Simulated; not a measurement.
A plane-wave DFT run (scalar-relativistic PAW potentials unless the input names others): input and command.

```yaml
crystal:
  lattice:
    - [2.9047986792, 0.0, 0.0]
    - [-1.4523993396, 2.515629449, 0.0]
    - [0.0, 0.0, 9.178694769]
  atoms:
    - { symbol: Pd, position: [0.0, 0.0, 0.0] }
    - { symbol: Pd, position: [0.3333333333, 0.6666666667, 0.25] }
    - { symbol: Pd, position: [0.0, 0.0, 0.5] }
    - { symbol: Pd, position: [0.6666666667, 0.3333333333, 0.75] }
basis:
  ecutwfc: 420
kpoints:
  mp_grid: { grid: [1, 1, 1] }
hamiltonian:
  xc: pbe
scf:
  occupations: { method: gaussian, width: 0.15 }
  max_iter: 75
output:
  forces: true
  eigenvalues: true
  stress: true
```

```bash
dft run input.yaml --threads 1 --pin off --max-ram 2560MiB --backend cpu --events-out ev --progress --plain --runs-dir out
```

Abridged log:
```
Basis set: ecut = 420 eV, 1267 PW (Γ), exchange–correlation on 40×40×128 points (8 copies of the dense FFT grid, shifted against one another)
Bands: 44, of which v1, the nominal top of the filled ones, is band 36 counted from 1 (35 counted from 0)
Symmetry: 24 space group operations
k-points: 1
SCF iter   1: F=—  HF=-27903.192975 eV  |F-HF|=—  |Δ(HF+E_count)|=         —  Δρ=8.85e-2  dr2=3.40e0  ethr=1.77e-3  ⟨swp⟩=10.0  Hψ=200  notcnv=0
SCF iter   2: F=—  HF=-27902.506531 eV  |F-HF|=—  |Δ(HF+E_count)|=   6.86e-1  Δρ=3.88e-2  dr2=5.83e-1  ethr=1.77e-3  ⟨swp⟩=2.0  Hψ=78  notcnv=0  defer=1
SCF iter   3: F=—  HF=-27902.343251 eV  |F-HF|=—  |Δ(HF+E_count)|=   1.63e-1  Δρ=9.35e-3  dr2=4.36e-2  ethr=8.09e-4  ⟨swp⟩=3.0  Hψ=74  notcnv=0  defer=1
SCF iter   4: F=—  HF=-27902.335931 eV  |F-HF|=—  |Δ(HF+E_count)|=   7.32e-3  Δρ=1.64e-3  dr2=2.22e-3  ethr=6.06e-5  ⟨swp⟩=1.0  Hψ=52  notcnv=0  defer=1
SCF iter   5: F=—  HF=-27902.335722 eV  |F-HF|=—  |Δ(HF+E_count)|=   2.09e-4  Δρ=4.22e-4  dr2=1.29e-4  ethr=3.08e-6  ⟨swp⟩=1.0  Hψ=43  notcnv=0  defer=1
SCF iter   6: F=—  HF=-27902.335751 eV  |F-HF|=—  |Δ(HF+E_count)|=   2.89e-5  Δρ=1.02e-4  dr2=5.27e-6  ethr=1.79e-7  ⟨swp⟩=3.0  Hψ=65  notcnv=0  defer=1
SCF iter   7: F=—  HF=-27902.335730 eV  |F-HF|=—  |Δ(HF+E_count)|=   2.10e-5  Δρ=2.60e-5  dr2=6.60e-7  ethr=7.32e-9  ⟨swp⟩=2.0  Hψ=74  notcnv=0  defer=1
SCF iter   8: F=-27902.335730 eV  HF=-27902.335730 eV  |F-HF|=8.84e-10  |Δ(HF+E_count)|=   6.83e-8  Δρ=5.08e-6  dr2=9.70e-9  ethr=1.39e-10  ⟨swp⟩=10.0  Hψ=141  notcnv=0
SCF 1 converged in 8 iterations: F = -27902.335730 eV  dr2 = 9.70e-9
SCF converged after 8 iterations
Free energy (F): -27902.335730 eV
Harris-Foulkes:  -27902.335730 eV  (|F-HF|=8.84e-10)
Internal energy: -27902.166231 eV  (E = F + TS)
E sigma→0 (E₀):  -27902.250981 eV
Entropy (-TS):   -0.169499 eV (-42.375 meV/atom)
Fermi energy:    15.300798 eV
--- Forces (eV/Å), atoms counted from 1 ---
  atom   1  Pd     0.00000000     0.00000000     0.00000000
  atom   2  Pd     0.00000000     0.00000000     0.00000000
  atom   3  Pd     0.00000000     0.00000000     0.00000000
  atom   4  Pd     0.00000000     0.00000000     0.00000000
--- Stress (GPa, compression-positive) ---
      -28.924113       0.000000       0.000000
        0.000000     -28.924113       0.000000
        0.000000       0.000000     -29.141590
  P = ⅓ Tr σ = -28.9966 GPa (-289.966 kbar)
```

Q: Find the fault.

A: The fault is one k-point for a small cell (kpoints.mp_grid.grid: [18, 18, 6] → [1, 1, 1], the first being the value of the sound run). Setting it back cures it. The run converged all the same, with an energy at zero smearing 2.8 eV/atom below the reference's, pressure -29.00 GPa, largest force 0.000 eV/Å, no gap on the mesh, so convergence alone doesn't show that an input is right. A reference run from the same start on usual settings converged with pressure -11.21 GPa, largest force 0.000 eV/Å, no gap on the mesh.

The run took 0.44 s on 1 thread of Arm Neoverse V2 (shared host), peak memory 0.25 GiB.